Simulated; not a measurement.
BAs with vanadium replacing B — gradients and hyperfine constants around a point defect

Defect: vanadium replacing B, neutral cell, 54 atoms; a supercell of BAs (zinc blende type, F-43m) built from a COD entry, with the ions relaxed around the defect (PBE).

Space group F-43m (No. 216); a = 14.3310 Å.

| site | Wyckoff | site symmetry | x | y | z |
| --- | --- | --- | --- | --- | --- |
| V | 4a | -43m | 0.5000 | 0.0000 | 0.5000 |
| B2 | 48h | ..m | 0.6686 | 0.0003 | 0.6686 |
| B5 | 16e | .3m | 0.8334 | 0.8335 | 0.6665 |
| B9 | 16e | .3m | 0.1665 | 0.6666 | 0.8334 |
| B15 | 24f | 2.mm | 0.0000 | 0.6666 | 0.0000 |
| As28 | 16e | .3m | 0.5925 | 0.9075 | 0.5925 |
| As29 | 24g | 2.mm | 0.7500 | 0.9172 | 0.7500 |
| As33 | 48h | ..m | 0.0832 | 0.7499 | 0.9168 |
| As41 | 16e | .3m | 0.9167 | 0.5833 | 0.9167 |
| As54 | 4c | -43m | 0.2500 | 0.2500 | 0.2500 |

One atom of each set is listed; the run and its k-mesh use a cell of 54 atoms with edges of 10.13, 10.13, 10.13 Å.

Computed with an electronic-structure code: DFT, PBE, plane waves and PAW, scalar-relativistic, collinear spin, 420 eV cutoff, Γ-centred 2×2×2 k-points, Fermi–Dirac smearing 0.01 eV. Start moments as typed (μB): 2 on each V, none on the rest.

V_zz is the principal component of the electric field gradient with the largest magnitude, η = (V_xx − V_yy)/V_zz and C_Q = eQV_zz/h.

Moments used: Q(51V) = -52.00 mb; Q(75As) = 311.0 mb; Q(11B) = 40.59 mb.

A_iso = (2μ₀/3) g_e μB g_N μN ρ_s(0)/(2S h), the Fermi-contact part, from the all-electron spin density at the nucleus; none is given for heavy atoms that carry spin.

(1) List the sites by distance from the defect with their parameters.

## Answers

(1) The cell carries 2 unpaired electrons (S = 1).

```csv
site,atoms alike,distance (Å),to the next image (Å),V_zz (10²¹ V/m²),η,C_Q (MHz),m (μB),A_iso (MHz)
V,1,0.00,10.13,-0.004,0.00,0.005,1.44,-39.1 (51V)
As28,4,2.30,8.36,-15.63,0.00,-118,-0.01,-50.2 (75As)
B2,12,3.42,6.72,-0.13,0.59,-0.129,0.01,9.5 (11B)
As33,12,3.96,7.07,0.67,0.17,5.01,0.00,-1.6 (75As)
B15,6,4.78,7.55,0.007,1.00,0.007,0.00,0.0 (11B)
As29,6,5.20,5.20,1.48,0.26,11.1,0.00,-4.1 (75As)
B5,4,5.85,5.85,-0.027,0.01,-0.026,0.00,0.4 (11B)
B9,4,5.85,5.85,0.018,0.01,0.018,0.00,-0.7 (11B)
As41,4,6.21,6.21,-0.075,0.00,-0.562,0.00,-0.8 (75As)
As54,1,6.21,6.21,<0.005,–,≈0,0.00,-0.3 (75As)
```

In the pure host every site is cubic and has no gradient, so all of these come from the defect and its images; values under about 0.05 can also be noise of the relaxation.

The impurity has 4 As at 2.30 Å.

The defect repeats with the cell of 54 atoms, so it feels its images. As29, B5, B9, As41 and As54 lie about as near to a second image as to the first, so V_zz and η there (zeros too) aren't those beside a lone defect. The centre was started off its lattice site, so that it could distort. With a gap of 0.7 eV on this mesh, small gradients can still move by 0.1 × 10²¹ V/m² or more as the k-mesh gets denser. The cell keeps the host's lattice, and with the defect in it the PBE pressure is 6 GPa. Semilocal functionals spread defect spins too far and underestimate core polarisation. Measured constants also hold orbital terms, which on transition-metal ions can be as large as the contact part and opposite in sign. On V A_iso is a small difference of large parts, and can be wrong severalfold and even in sign.

The run behind this (54 atoms in its input) took 2.8 min (wall time) on 4 threads of AMD EPYC 9R14 (Zen 4), with a peak memory of 5.2 GiB. The command was `dft run input.yaml --threads 4 --pin off --max-ram 10240MiB --backend cpu --events-out ev --progress --plain --runs-dir out`. The machine was shared, so the time is rough. The program was a development build.
